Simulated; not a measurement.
## Generalised stacking fault in CdI2

The calculation used an electronic-structure code, DFT PBEsol, scalar-relativistic, plane waves, PAW. Settings: plane waves to 420 eV, k-mesh 7×7×2 (Γ-centred), Gaussian smearing 0.05 eV. Spin–orbit coupling is left out, which matters for the heavy elements here. No spin polarisation. Energies are free energies at this smearing, counted from the undisturbed cell; pressure is positive in compression.

Reference structure (relaxed at this level):

```yaml
crystal:
  lattice:
    - [-4.22143, 0.00000, 0.00000]
    - [-2.11072, -3.65587, 0.00000]
    - [0.00000, 0.00000, 13.94778]
  atoms:
    - { symbol: Cd, position: [0.00000, 0.00000, 0.25000] }
    - { symbol: Cd, position: [0.00000, 0.00000, 0.75000] }
    - { symbol: I, position: [0.33333, 0.33333, 0.87214] }
    - { symbol: I, position: [0.33333, 0.33333, 0.37214] }
    - { symbol: I, position: [0.66667, 0.66667, 0.12786] }
    - { symbol: I, position: [0.66667, 0.66667, 0.62786] }
```

The cell holds layers and no dispersion correction was added, so their binding is poorly described.

The cut lies on the cell's a–b face, a (0 0 1) plane (indices in the standard cell, whose axes needn't be the Cartesian ones shown) of area 15.43 Å², between layers 3.57 Å apart. Vector c is tilted by f times 1·a + 0·b (length 4.221 Å) with the atoms' Cartesian places fixed: one unrelaxed fault a cell.

| f | γ (mJ/m²) |
| --- | --- |
| 0.0000 | 0 |
| 0.1000 | 4 |
| 0.2000 | 16 |
| 0.3000 | 32 |
| 0.4000 | 47 |
| 0.5000 | 53 |

Predict the gap on the mesh (eV) at each point.

```
     f gap on the mesh (eV)
0.0000                  2.38
0.1000                  2.35
0.2000                  2.30
0.3000                  2.26
0.4000                  2.24
0.5000                  2.23
```

Cost: 6 runs of about 2.3 core-minutes in all, on Intel Xeon (Skylake/Cascade Lake) (shared hosts).